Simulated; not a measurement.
# VSe2 (P-3m1): a series of runs

One crystal, VSe2, is run at these levels: PBE; tasks: single point.

Program: an electronic-structure code. These are calculated values, not measurements. Logs are shortened: lines on timing, memory, paths and dates and some standing lists are left out, and cuts for length are marked.

## Step 1: Starting point

The structure is trigonal, space group P-3m1 (No. 164). Conventional cell: a = 3.355 Å, b = 3.355 Å, c = 6.134 Å, α = 90.00°, β = 90.00°, γ = 120.00°. Se (site symmetry 3m) has 3 V at 2.47 Å as nearest neighbours. V (site symmetry -3m) is surrounded by 6 Se at 2.47 Å.

## Step 2: Single point, PBE, collinear spin, ferromagnetic start

File input.yaml:

```yaml
crystal:
  lattice:
    - [3.355, 0.0, 0.0]
    - [-1.6775, 2.9055152297, 0.0]
    - [0.0, 0.0, 6.134]
  atoms:
    - { symbol: Se, position: [0.6666666667, 0.3333333333, 0.75] }
    - { symbol: Se, position: [0.3333333333, 0.6666666667, 0.25] }
    - { symbol: V, position: [0.0, 0.0, 0.0], spin: 2.0 }
hamiltonian:
  xc: pbe
  pseudopotentials: { kind: paw }
magnetization:
  spin_polarized: true
kpoints:
  mp_grid: { grid: [9, 9, 5] }
scf:
  occupations: { method: gaussian, width: 0.023 }
output:
  forces: true
  stress: true
  eigenvalues: true
```

Potentials or basis: built-in PAW.

The run is started by

```console
$ dft run input.yaml --threads 2 --pin off --max-ram 5632MiB --backend cpu --events-out ev --progress --plain --runs-dir out
```

What it wrote:

```text
Warning: RAYON_NUM_THREADS=2 ignored (pool sized by the plan → 2); use --threads N
Engine: dft, x86_64-unknown-linux-gnu
Pseudopotentials: kind: paw
Pseudopotential: Se, paw, valence charge 16, recommended cutoff 420 eV (normal), Se.paw
Pseudopotential: V, paw, valence charge 13, recommended cutoff 420 eV (normal), V.paw
Functional definition: PBE
  parameter kappa = 0.804
  parameter beta = 0.06672455060314922
  exchange = pbe_x(kappa = kappa, mu = beta*pi^2/3)
  correlation = pbe_c(beta = beta)
Crystal: 3 atoms, lattice volume = 59.794 Å³
Basis set: ecut = 420 eV, 1185 PW (Γ), exchange–correlation on 48×48×90 points (8 copies of the dense FFT grid, shifted against one another)
Bands: 29, of which v1, the nominal top of the filled ones, is band 23 counted from 1 (22 counted from 0)
Symmetry: 12 space group operations
Space group: P-3m1 (ITA 164), of the structure as read, at distance tolerance 3.9e-5 Å
Magnetic group: BNS 164.85 (UNI 1315), of the structure as read, at distance tolerance 3.9e-5 Å
k-points: 50 of 405
Non-local potential: Se, projectors of the file, l = 0: 2, l = 1: 2, l = 2: 3, l = 3: 1
Non-local potential: V, projectors of the file, l = 0: 3, l = 1: 2, l = 2: 3, l = 3: 1
PAW form: soft (Blöchl's): semilocal exchange-correlation on the pseudo side does not see the compensation charge
PAW one-centre angular grid: Se, 590 points (default); XC on 64 Gauss nodes
PAW one-centre angular grid: V, 590 points (default); XC on 64 Gauss nodes
Initial density: superposition of atomic densities (chi_scale 0.1, normalization cell, long waves kept (reshape's long-wave potential 0.07 eV rms))
Starting moments: Σ|m| = 2 μB on 1 of 3 sites
Initial wavefunctions: pseudopotential atomic-orbital guess
Functional: x = pbe(κ = 0.804, μ = 0.2195149727645171), c = pbe(β = 0.06672455060314922)
SCF iter   1: F=—  HF=-13853.158843 eV  |F-HF|=—  |Δ(HF+E_count)|=         —  Δρ=5.21e-2 (↑3.14e-2 ↓5.21e-2)  dr2=5.55e0  dr2_m=6.76e-1  M=0.850 μB ∫|m|=1.104 μB  β_m=0.30  ethr=3.10e-3  ⟨swp⟩=5.6  Hψ=10785  notcnv=0
Mixer restart at iter 1: flushing history
preconditioner: auto → Kerker (q_TF=auto, 2.602 Å⁻¹)  [metal: Δε(μ)=0.009 eV  Ē_g=8.740 eV  σ=0.023 eV  W_gap=0.22  n_scr=22 (ndim 8)  ℏωp=19.8 eV  f_vac=0.018  D(μ)=0.93/eV (n_scr^D=2)]
spin=Collinear: Kerker preconditioning applied to the charge; magnetization (m = ρ↑ − ρ↓) channel mixes plain (no charge-response kernel on spin).
SCF iter   2: F=—  HF=-13853.236578 eV  |F-HF|=—  |Δ(HF+E_count)|=   7.77e-2  Δρ=3.96e-2 (↑2.39e-2 ↓3.96e-2)  dr2=4.17e0  dr2_m=3.63e-1  M=0.826 μB ∫|m|=1.084 μB  β_m=0.62  ethr=3.10e-3  ⟨swp⟩=2.0  Hψ=4149  notcnv=0  defer=201
preconditioner: auto → Resta (q_TF=auto, 2.602 Å⁻¹)  ε∞=6.2  [insulator: Δε(μ)=0.040 eV  Ē_g=8.724 eV  σ=0.023 eV  W_gap=0.61  n_scr=22 (ndim 8)  ℏωp=19.8 eV  f_vac=0.016  D(μ)=1.19/eV (n_scr^D=2)  ε∞_Penn≈6.2]
spin=Collinear: Resta preconditioning applied to the charge; magnetization (m = ρ↑ − ρ↓) channel mixes plain (no charge-response kernel on spin).
SCF iter   3: F=—  HF=-13852.407953 eV  |F-HF|=—  |Δ(HF+E_count)|=   8.29e-1  Δρ=9.33e-3 (↑9.33e-3 ↓8.53e-3)  dr2=1.97e-1  dr2_m=8.91e-4  M=0.703 μB ∫|m|=0.939 μB  β_m=0.72  ethr=3.10e-3  ⟨swp⟩=3.0  Hψ=4448  notcnv=0  defer=200
SCF iter   4: F=—  HF=-13852.611073 eV  |F-HF|=—  |Δ(HF+E_count)|=   2.03e-1  Δρ=2.98e-3 (↑2.72e-3 ↓2.98e-3)  dr2=2.81e-2  dr2_m=1.28e-4  M=0.718 μB ∫|m|=0.953 μB  β_m=0.81  ethr=4.37e-4  ⟨swp⟩=3.0  Hψ=5655  notcnv=0  defer=197
SCF iter   5: F=—  HF=-13852.627133 eV  |F-HF|=—  |Δ(HF+E_count)|=   1.61e-2  Δρ=2.14e-3 (↑2.14e-3 ↓1.36e-3)  dr2=9.46e-3  dr2_m=1.51e-4  M=0.713 μB ∫|m|=0.944 μB  β_m=0.86  ethr=6.25e-5  ⟨swp⟩=2.0  Hψ=4180  notcnv=0  defer=197
SCF iter   6: F=—  HF=-13852.627023 eV  |F-HF|=—  |Δ(HF+E_count)|=   1.09e-4  Δρ=1.73e-3 (↑1.73e-3 ↓1.08e-3)  dr2=7.21e-3  dr2_m=6.78e-5  M=0.722 μB ∫|m|=0.957 μB  β_m=0.93  ethr=2.10e-5  ⟨swp⟩=2.3  Hψ=5643  notcnv=0  defer=197
SCF iter   7: F=—  HF=-13852.628208 eV  |F-HF|=—  |Δ(HF+E_count)|=   1.18e-3  Δρ=5.37e-4 (↑5.37e-4 ↓3.78e-4)  dr2=9.98e-4  dr2_m=4.56e-6  M=0.719 μB ∫|m|=0.953 μB  β_m=0.86  ethr=1.60e-5  ⟨swp⟩=2.7  Hψ=4817  notcnv=0  defer=198
SCF iter   8: F=—  HF=-13852.628087 eV  |F-HF|=—  |Δ(HF+E_count)|=   1.20e-4  Δρ=1.87e-4 (↑1.87e-4 ↓1.23e-4)  dr2=9.51e-5  dr2_m=7.43e-7  M=0.718 μB ∫|m|=0.950 μB  β_m=0.93  ethr=2.22e-6  ⟨swp⟩=2.0  Hψ=5040  notcnv=0  defer=198
SCF iter   9: F=—  HF=-13852.628111 eV  |F-HF|=—  |Δ(HF+E_count)|=   2.36e-5  Δρ=3.48e-5 (↑3.48e-5 ↓2.15e-5)  dr2=2.05e-6  dr2_m=7.30e-8  M=0.717 μB ∫|m|=0.949 μB  β_m=0.97  ethr=2.11e-7  ⟨swp⟩=2.0  Hψ=3571  notcnv=0  defer=198
SCF iter  10: F=—  HF=-13852.628114 eV  |F-HF|=—  |Δ(HF+E_count)|=   3.02e-6  Δρ=6.44e-6 (↑6.44e-6 ↓5.58e-6)  dr2=7.67e-8  dr2_m=7.15e-9  M=0.717 μB ∫|m|=0.949 μB  β_m=0.98  ethr=4.55e-9  ⟨swp⟩=2.0  Hψ=3753  notcnv=0  defer=198
SCF iter  11: F=-13852.628114 eV  HF=-13852.628114 eV  |F-HF|=3.35e-8  |Δ(HF+E_count)|=   1.76e-7  Δρ=4.18e-6 (↑4.18e-6 ↓2.38e-6)  dr2=4.18e-8  dr2_m=5.15e-10  M=0.717 μB ∫|m|=0.949 μB  ethr=1.70e-10  ⟨swp⟩=8.0  Hψ=12304  notcnv=0
SCF 1 converged in 11 iterations: F = -13852.628114 eV  dr2 = 4.18e-8
SCF converged after 11 iterations
Magnetization: 0.7166 μB (22.8583 up, 22.1417 down)
Absolute magnetization: 0.9452 μB (∫|ρ↑−ρ↓|, with the PAW one-centre terms)
Spin contamination: 0.0284 ħ² per cell (⟨S²⟩ above its minimum at these occupations)
Per-site moments (μB) at R_I (Å): [(-0.03775218185487727, 1.0191029837293273), (-0.037752181854877075, 1.0191029837293273), (0.6882782143332913, 1.0191029837293273)]
Free energy (F): -13852.628114 eV
Harris-Foulkes:  -13852.628114 eV  (|F-HF|=3.35e-8)
Internal energy: -13852.627687 eV  (E = F + TS)
E sigma→0 (E₀):  -13852.627900 eV
Entropy (-TS):   -0.000427 eV (-0.142 meV/atom)
Fermi energy:    10.886416 eV
--- Per-component energies (eV) ---
  E_band       = -916.503432
  E_kinetic    = 574.015140
  E_local      = -6054.467370  (includes V_loc(G=0)·N_el)
  E_nonlocal   = -1236.849975
  E_hartree    = 2961.606008
  E_xc         = -339.639012
  E_vxc        = -362.774894  (∫ρ·V_xc dr)
  E_paw        = -4935.246962  (= ΣΔE_a)
  E_vpaw       = 240.355477  (= ΣTr[D̂ρ^β])
  E_aug_tail   = -0.000837  (compensation charges beyond the density's cutoff)
  E_ewald      = -4822.044678
  E_smearing   = -0.000427  (= −TS)
  E_closure    = 0.000000  (closes the sum)
  Σ components = -13852.628114   (vs F -13852.628114, Δ=0.00e0)
--- Forces (eV/Å), atoms counted from 1 ---
  atom   1  Se     0.00000000    -0.00000000    -0.36022594
  atom   2  Se     0.00000000     0.00000000     0.36022594
  atom   3  V      0.00000000     0.00000000     0.00000000
  max |Σ_I F_I| component: 1.16e-18 eV/Å
--- Stress (GPa, compression-positive) ---
        2.056271       0.000000       0.000000
        0.000000       2.056271       0.000000
        0.000000       0.000000       4.767034
  P = ⅓ Tr σ = 2.9599 GPa (29.599 kbar)
--- Band table (eV; the first three rows and the last of 100) ---
  k-point 0 ↑: bands = ["-54.2055", "-36.8435", "-36.8435", "-36.8430", "-36.8430", "-36.8111", "-36.8111", "-36.8107", "-36.8107", "-36.7962", "-36.7955", "-28.0505", "-28.0505", "-27.9932", "-3.8160", "-2.3800", "4.7919", "8.2548", "8.2548", "10.3341", "10.3341", "10.3796", "10.4869", "11.6636", "11.6636", "14.0024", "14.0024", "17.0430", "17.0789"]
  k-point 1 ↑: bands = ["-54.2055", "-36.8435", "-36.8435", "-36.8430", "-36.8430", "-36.8111", "-36.8111", "-36.8107", "-36.8107", "-36.7962", "-36.7956", "-28.0505", "-28.0505", "-27.9932", "-3.7327", "-2.5233", "5.1468", "8.2641", "8.2641", "9.3464", "10.3318", "10.3318", "10.9450", "11.6046", "11.6046", "14.0876", "14.0876", "17.1481", "17.7448"]
  k-point 2 ↑: bands = ["-54.2055", "-36.8436", "-36.8436", "-36.8429", "-36.8429", "-36.8110", "-36.8110", "-36.8108", "-36.8108", "-36.7960", "-36.7958", "-28.0505", "-28.0505", "-27.9932", "-3.5423", "-2.8058", "5.9848", "8.0619", "8.2794", "8.2794", "10.3282", "10.3282", "11.0970", "11.5150", "11.5150", "14.2215", "14.2215", "17.3470", "18.8286"]
  k-point 49 ↓: bands = ["-53.4536", "-36.8527", "-36.8519", "-36.8519", "-36.8517", "-36.8178", "-36.8178", "-36.8177", "-36.8168", "-36.7979", "-36.7979", "-27.3896", "-27.3896", "-27.2058", "-1.6262", "-1.6262", "6.0985", "6.0985", "6.3707", "7.2924", "8.3002", "8.3002", "11.9044", "11.9044", "11.9286", "13.8219", "13.8219", "17.8882", "17.8882"]
```

It took 4 s on 2 threads of Intel Xeon Platinum 8488C (Sapphire Rapids), shared host; peak memory 0.5 GiB.

What came out:

* Free energy: -13852.6281 eV
* Pressure: 3.0 GPa
* Largest force: 0.360 eV/Å
* Band gap on the k mesh: none (metal or under the smearing width)
* Net moment: 0.72 μB per cell
* Absolute moment: 0.95 μB per cell
* Site moments: Se -0.04; V +0.69 μB

Forces on the atoms (eV/Å):
```
Se   0.000  0.000 -0.360
Se   0.000  0.000  0.360
V    0.000  0.000  0.000
```

Stress tensor (GPa, compression positive):
```
2.06 0.00 0.00
0.00 2.06 0.00
0.00 0.00 4.77
```

Caveat: this functional lacks dispersion, which binds the layers, so the pressure and a relaxed spacing across them are unreliable. With open d or f shells a metallic result of PBE can be an artefact of self-interaction; +U or a hybrid may open a gap.

## Step 3: Single point, PBE, collinear spin, ferromagnetic start

input.yaml, as its differences from that of step 2:

```diff
@@ -17,3 +17,3 @@
 scf:
-  occupations: { method: gaussian, width: 0.023 }
+  occupations: { method: gaussian, width: 0.024 }
 output:
```

Potentials or basis: built-in PAW.

The run is started by

```console
$ dft run input.yaml --threads 2 --pin off --max-ram 5632MiB --backend cpu --events-out ev --progress --plain --runs-dir out
```

Wall time 4.1 s (2 threads of Intel Xeon Platinum 8488C (Sapphire Rapids), shared host); peak memory 0.51 GiB.

The run converged. Its results:

| Property | Result |
| --- | --- |
| Free energy | -13852.6281 eV |
| Pressure | 3.0 GPa |
| Largest force | 0.360 eV/Å |
| Band gap on the k mesh | none (metal or under the smearing width) |
| Net moment | 0.72 μB per cell |
| Absolute moment | 0.95 μB per cell |
| Site moments | Se -0.04; V +0.69 μB |

Forces in eV/Å, atoms in the order of the input:
```
Se   0.000  0.000 -0.360
Se   0.000  0.000  0.360
V    0.000  0.000  0.000
```

Stress tensor (GPa, compression positive):
```
2.06 0.00 0.00
0.00 2.06 0.00
0.00 0.00 4.77
```

Levels at points of the mesh, in eV from the Fermi level:
Spin up:
| k point | band 19 | band 20 | band 21 | band 22 | band 23 | band 24 | band 25 | band 26 | band 27 | band 28 |
| --- | --- | --- | --- | --- | --- | --- | --- | --- | --- | --- |
| (0.00, 0.00, 0.00) | -2.63 | -0.55 | -0.55 | -0.51 | -0.40 | 0.78 | 0.78 | 3.12 | 3.12 | 6.16 |
Spin down:
```
           k point  band 18  band 19  band 20  band 21  band 22  band 23  band 24  band 25  band 26  band 27
(0.00, 0.00, 0.00)    -2.41    -2.41    -0.42     0.19     0.22     0.22     0.72     0.72     3.27     3.27
```

Caveat: this functional lacks dispersion, which binds the layers, so the pressure and a relaxed spacing across them are unreliable.

## Step 4: Single point, PBE, collinear spin, ferromagnetic start

input.yaml, as its differences from that of step 3:

```diff
@@ -17,3 +17,3 @@
 scf:
-  occupations: { method: gaussian, width: 0.024 }
+  occupations: { method: gaussian, width: 0.025 }
 output:
```

The run is started by

```console
$ dft run input.yaml --threads 2 --pin off --max-ram 5632MiB --backend cpu --events-out ev --progress --plain --runs-dir out
```

It took 3.9 s on 2 threads of Intel Xeon Platinum 8488C (Sapphire Rapids), shared host; peak memory 0.5 GiB.

Results (log left out):

| Item | Value |
| --- | --- |
| Free energy | -13852.6282 eV |
| Pressure | 3.0 GPa |
| Largest force | 0.360 eV/Å |
| Band gap on the k mesh | none (metal or under the smearing width) |
| Net moment | 0.72 μB per cell |
| Absolute moment | 0.95 μB per cell |
| Site moments | Se -0.04; V +0.69 μB |

Forces in eV/Å, atoms in the order of the input:
```
Se   0.000  0.000 -0.360
Se   0.000  0.000  0.360
V    0.000  0.000  0.000
```

Stress tensor (GPa, compression positive):
```
2.06 0.00 0.00
0.00 2.06 0.00
0.00 0.00 4.77
```

Levels at points of the mesh, in eV from the Fermi level:
Spin up:
```tsv
k point	band 20	band 21	band 22	band 23	band 24	band 25	band 26	band 27
(0.00, 0.00, 0.00)	-0.55	-0.55	-0.51	-0.40	0.78	0.78	3.12	3.12
```
Spin down:
```tsv
k point	band 19	band 20	band 21	band 22	band 23	band 24	band 25	band 26
(0.00, 0.00, 0.00)	-2.41	-0.42	0.20	0.22	0.22	0.72	0.72	3.27
```

Caveat: this functional lacks dispersion, which binds the layers, so the pressure and a relaxed spacing across them are unreliable. With open d or f shells a metallic result of PBE can be an artefact of self-interaction; +U or a hybrid may open a gap.

## Step 5: Single point, PBE, collinear spin, ferromagnetic start

input.yaml, as its differences from that of step 4:

```diff
@@ -17,3 +17,3 @@
 scf:
-  occupations: { method: gaussian, width: 0.025 }
+  occupations: { method: gaussian, width: 0.026 }
 output:
```

Potentials or basis: built-in PAW.

The run is started by

```console
$ dft run input.yaml --threads 2 --pin off --max-ram 5632MiB --backend cpu --events-out ev --progress --plain --runs-dir out
```

What it wrote:

```text
Warning: RAYON_NUM_THREADS=2 ignored (pool sized by the plan → 2); use --threads N
[... 9 set-up lines as earlier in the session ...]
Crystal: 3 atoms, lattice volume = 59.794 Å³
Basis set: ecut = 420 eV, 1185 PW (Γ), exchange–correlation on 48×48×90 points (8 copies of the dense FFT grid, shifted against one another)
Bands: 29, of which v1, the nominal top of the filled ones, is band 23 counted from 1 (22 counted from 0)
[... 34 lines left out ...]
Spin contamination: 0.0286 ħ² per cell (⟨S²⟩ above its minimum at these occupations)
Per-site moments (μB) at R_I (Å): [(-0.03790619467256831, 1.0191029837293273), (-0.03790619467256849, 1.0191029837293273), (0.6908278860336793, 1.0191029837293273)]
Free energy (F): -13852.628172 eV
Harris-Foulkes:  -13852.628172 eV  (|F-HF|=2.00e-9)
Internal energy: -13852.627646 eV  (E = F + TS)
E sigma→0 (E₀):  -13852.627909 eV
Entropy (-TS):   -0.000526 eV (-0.175 meV/atom)
Fermi energy:    10.885396 eV
--- Per-component energies (eV) ---
  E_band       = -916.499226
  E_kinetic    = 574.017399
  E_local      = -6054.478685  (includes V_loc(G=0)·N_el)
  E_nonlocal   = -1236.847562
  E_hartree    = 2961.615168
  E_xc         = -339.639404
  E_vxc        = -362.775363  (∫ρ·V_xc dr)
  E_paw        = -4935.249047  (= ΣΔE_a)
  E_vpaw       = 240.353659  (= ΣTr[D̂ρ^β])
  E_aug_tail   = -0.000837  (compensation charges beyond the density's cutoff)
  E_ewald      = -4822.044678
  E_smearing   = -0.000526  (= −TS)
  E_closure    = 0.000000  (closes the sum)
  Σ components = -13852.628172   (vs F -13852.628172, Δ=0.00e0)
--- Forces (eV/Å), atoms counted from 1 ---
  atom   1  Se     0.00000000    -0.00000000    -0.36011891
  atom   2  Se     0.00000000     0.00000000     0.36011891
  atom   3  V      0.00000000     0.00000000     0.00000000
  max |Σ_I F_I| component: 5.78e-19 eV/Å
--- Stress (GPa, compression-positive) ---
        2.066575       0.000000       0.000000
        0.000000       2.066575       0.000000
        0.000000       0.000000       4.765350
  P = ⅓ Tr σ = 2.9662 GPa (29.662 kbar)
--- Band table (eV; the first three rows and the last of 100) ---
  k-point 0 ↑: bands = ["-54.2068", "-36.8433", "-36.8433", "-36.8428", "-36.8428", "-36.8109", "-36.8109", "-36.8105", "-36.8105", "-36.7961", "-36.7954", "-28.0517", "-28.0517", "-27.9946", "-3.8159", "-2.3799", "4.7918", "8.2544", "8.2544", "10.3329", "10.3329", "10.3781", "10.4870", "11.6637", "11.6637", "14.0022", "14.0022", "17.0428", "17.0788"]
  k-point 1 ↑: bands = ["-54.2068", "-36.8433", "-36.8433", "-36.8428", "-36.8428", "-36.8109", "-36.8109", "-36.8105", "-36.8105", "-36.7960", "-36.7954", "-28.0517", "-28.0517", "-27.9946", "-3.7326", "-2.5232", "5.1467", "8.2637", "8.2637", "9.3461", "10.3307", "10.3307", "10.9439", "11.6048", "11.6048", "14.0874", "14.0874", "17.1479", "17.7447"]
  k-point 2 ↑: bands = ["-54.2068", "-36.8434", "-36.8434", "-36.8427", "-36.8427", "-36.8108", "-36.8108", "-36.8106", "-36.8106", "-36.7958", "-36.7956", "-28.0517", "-28.0517", "-27.9946", "-3.5422", "-2.8056", "5.9846", "8.0619", "8.2790", "8.2790", "10.3270", "10.3270", "11.0957", "11.5151", "11.5151", "14.2213", "14.2213", "17.3468", "18.8285"]
  k-point 49 ↓: bands = ["-53.4521", "-36.8525", "-36.8517", "-36.8517", "-36.8515", "-36.8177", "-36.8177", "-36.8175", "-36.8166", "-36.7978", "-36.7978", "-27.3883", "-27.3883", "-27.2041", "-1.6262", "-1.6262", "6.0987", "6.0987", "6.3709", "7.2924", "8.3005", "8.3005", "11.9056", "11.9056", "11.9304", "13.8225", "13.8225", "17.8887", "17.8887"]
```

Wall time 4 s (2 threads of Intel Xeon Platinum 8488C (Sapphire Rapids), shared host); peak memory 0.5 GiB.

Results:

```
Free energy            : -13852.6282 eV
Pressure               : 3.0 GPa
Largest force          : 0.360 eV/Å
Band gap on the k mesh : none (metal or under the smearing width)
Net moment             : 0.72 μB per cell
Absolute moment        : 0.95 μB per cell
Site moments           : Se -0.04; V +0.69 μB
```

Forces on the atoms (eV/Å):
```
Se   0.000  0.000 -0.360
Se   0.000  0.000  0.360
V    0.000  0.000  0.000
```

Stress tensor (GPa, compression positive):
```
2.07 0.00 0.00
0.00 2.07 0.00
0.00 0.00 4.77
```

Caveat: this functional lacks dispersion, which binds the layers, so the pressure and a relaxed spacing across them are unreliable.

## Step 6: Single point, PBE, collinear spin, ferromagnetic start

input.yaml, as its differences from that of step 5:

```diff
@@ -17,3 +17,3 @@
 scf:
-  occupations: { method: gaussian, width: 0.026 }
+  occupations: { method: gaussian, width: 0.027 }
 output:
```

Potentials or basis: built-in PAW.

The run is started by

```console
$ dft run input.yaml --threads 2 --pin off --max-ram 5632MiB --backend cpu --events-out ev --progress --plain --runs-dir out
```

Run time: 4.1 s. Hardware: 2 threads of Intel Xeon Platinum 8488C (Sapphire Rapids), shared host; peak memory 0.5 GiB.

Results (log left out):

```
Free energy            : -13852.6282 eV
Pressure               : 3.0 GPa
Largest force          : 0.360 eV/Å
Band gap on the k mesh : none (metal or under the smearing width)
Net moment             : 0.72 μB per cell
Absolute moment        : 0.95 μB per cell
Site moments           : Se -0.04; V +0.69 μB
```

Forces on the atoms (eV/Å):
```
Se   0.000  0.000 -0.360
Se   0.000  0.000  0.360
V    0.000  0.000  0.000
```

Stress tensor (GPa, compression positive):
```
2.07 0.00 0.00
0.00 2.07 0.00
0.00 0.00 4.76
```

Levels at points of the mesh, in eV from the Fermi level:
Spin up:
```
           k point  band 20  band 21  band 22  band 23  band 24  band 25  band 26  band 27
(0.00, 0.00, 0.00)    -0.55    -0.55    -0.51    -0.40     0.78     0.78     3.12     3.12
```
Spin down:
```csv
k point,band 20,band 21,band 22,band 23,band 24,band 25
"(0.00, 0.00, 0.00)",-0.42,0.20,0.22,0.22,0.72,0.72
```

Caveat: this functional lacks dispersion, which binds the layers, so the pressure and a relaxed spacing across them are unreliable.

## Step 7: Summary

| smearing | gap on the mesh (eV) | pressure (GPa) | moment (μB) | largest force (eV/Å) |
| --- | --- | --- | --- | --- |
| gaussian 0.023 eV | none | 3.0 | 0.72 | 0.36 |
| gaussian 0.024 eV | none | 3.0 | 0.72 | 0.36 |
| gaussian 0.025 eV | none | 3.0 | 0.72 | 0.36 |
| gaussian 0.026 eV | none | 3.0 | 0.72 | 0.36 |
| gaussian 0.027 eV | none | 3.0 | 0.72 | 0.36 |

Alike in all rows: task single point; level PBE; potentials or basis built-in PAW; spin collinear, ferromagnetic start; cell as given; k mesh 9 × 9 × 5; cutoff (eV) 420.

Every run on the cell as given and a fine mesh finds a metal.

Caveats: this functional lacks dispersion, which binds the layers, so the pressure and a relaxed spacing across them are unreliable.

Absolute energies hang on the potentials; compare differences alone.
